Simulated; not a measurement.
# BaHg under changes of volume

One of the cells (36.485 Å³/atom); the others are scaled copies at fixed shape and fractional positions:

```
Hg Ba
1.0
     4.17876    0.00000    0.00000
     0.00000    4.17876    0.00000
     0.00000    0.00000    4.17876
Hg Ba
1 1
Cartesian
  2.0894 2.0894 2.0894
  0.0000 0.0000 0.0000
```

The cell comes from a database or a generator and needn't be the stable form of this composition.

* Program: an electronic-structure code
* Functional: PBEsol
* Dispersion: D3(BJ)
* Potentials or basis: all-electron LAPW, relativistic spinors
* Cutoff: 129 eV (chosen from the basis error)
* Basis error allowed: 0.001 eV/atom
* k mesh: 5 × 5 × 5
* Occupations: methfessel-paxton, width 0.2 eV
* Spin: spin-orbit coupling, no magnetisation

```csv
volume (Å³/atom),energy over the lowest point (meV/atom),pressure (GPa)
34.296,0.00,-2.1
35.025,?,?
35.755,24.04,-3.1
36.485,39.00,-3.5
37.215,55.62,-3.8
37.944,73.67,-4.1
38.674,92.95,-4.3
```

What does the run at 35.025 Å³/atom give?

Energy over the lowest point 10.95 meV/atom; pressure -2.6 GPa.

Worked out: A Birch-Murnaghan fit of order 3 (a polynomial in V^(-2/3)) to the other rows has no minimum within the range. It gives 10.94 meV/atom at 35.025 Å³/atom, against the run's 10.95, and -dE/dV = -2.6 GPa, against -2.6.

Energies are extrapolated to zero smearing.

Caveats: the k mesh is thin for a metal, which can move the energy by tens of meV per atom; pairwise dispersion overbinds metals, which lowers pressure and volume.

Timing: 7 timed runs behind this (PBEsol+D3(BJ) single point with spin-orbit coupling; inputs of 2 atoms) needed 32 to 33 s of wall time each (median 33 s), on one thread of Arm Neoverse V2. Launch command: `dft run input.yaml --threads 1 --pin off --max-ram 3072MiB --backend cpu --events-out ev --progress --plain --runs-dir out`. The hosts were shared, so the times are rough. The program was a development build.
